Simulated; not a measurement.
All numbers below come from an electronic-structure code, DFT PBE, scalar-relativistic, plane waves, PAW. Settings: cutoff 420 eV, Γ-centred meshes spaced at most about 0.3 Å⁻¹, and about 0.25 Å⁻¹ or finer for metals (2π included), Gaussian smearing. No spin polarisation.

All energies are static (0 K, no zero-point motion).

Problem. Order these relaxed structures of Zr2S by energy, lowest first, with the energy over the lowest of them.
A.

```cif
data_structure
_symmetry_space_group_name_H-M 'P4/mmm'
_symmetry_Int_Tables_number 123
_cell_length_a 3.5600
_cell_length_b 3.5600
_cell_length_c 4.9946
_cell_angle_alpha 90.000
_cell_angle_beta 90.000
_cell_angle_gamma 90.000
_cell_volume 63.30
loop_
_atom_site_label
_atom_site_type_symbol
_atom_site_symmetry_multiplicity
_atom_site_Wyckoff_symbol
_atom_site_fract_x
_atom_site_fract_y
_atom_site_fract_z
_atom_site_occupancy
Zr1 Zr 1 d 0.50000 0.50000 0.50000 1
Zr2 Zr 1 a 0.00000 0.00000 0.00000 1
S1 S 1 c 0.50000 0.50000 0.00000 1
```

B.

```cif
data_structure
_symmetry_space_group_name_H-M 'Immm'
_symmetry_Int_Tables_number 71
_cell_length_a 4.0549
_cell_length_b 4.7387
_cell_length_c 6.2557
_cell_angle_alpha 90.000
_cell_angle_beta 90.000
_cell_angle_gamma 90.000
_cell_volume 120.20
loop_
_atom_site_label
_atom_site_type_symbol
_atom_site_symmetry_multiplicity
_atom_site_Wyckoff_symbol
_atom_site_fract_x
_atom_site_fract_y
_atom_site_fract_z
_atom_site_occupancy
Zr1 Zr 4 i 0.50000 0.50000 0.25108 1
S1 S 2 d 0.00000 0.50000 0.00000 1
```

Solution. A (0 meV/atom), B (229 meV/atom). Forms: A P4/mmm; B Immm. Counting S atoms around Zr (those within 1.25 times the shortest such distance or 1.15 times the sum of covalent radii, 1.27 where that leaves under three; a plus sign parts nearer from farther groups; a slash parts the counts of unlike sites): A has Zr 2/4; B has Zr 2+2. Both come from invented guesses. The lowest form computed isn't among them: it has space group Pnnm (No. 58), 18.7 Å³/atom, is reached from a Materials Project cell and lies 223 meV/atom below the best shown.

Cells relaxed within their symmetry can be saddle points. Some structure types and database cells were kept out of the candidates from the start, so a known form may be missing.
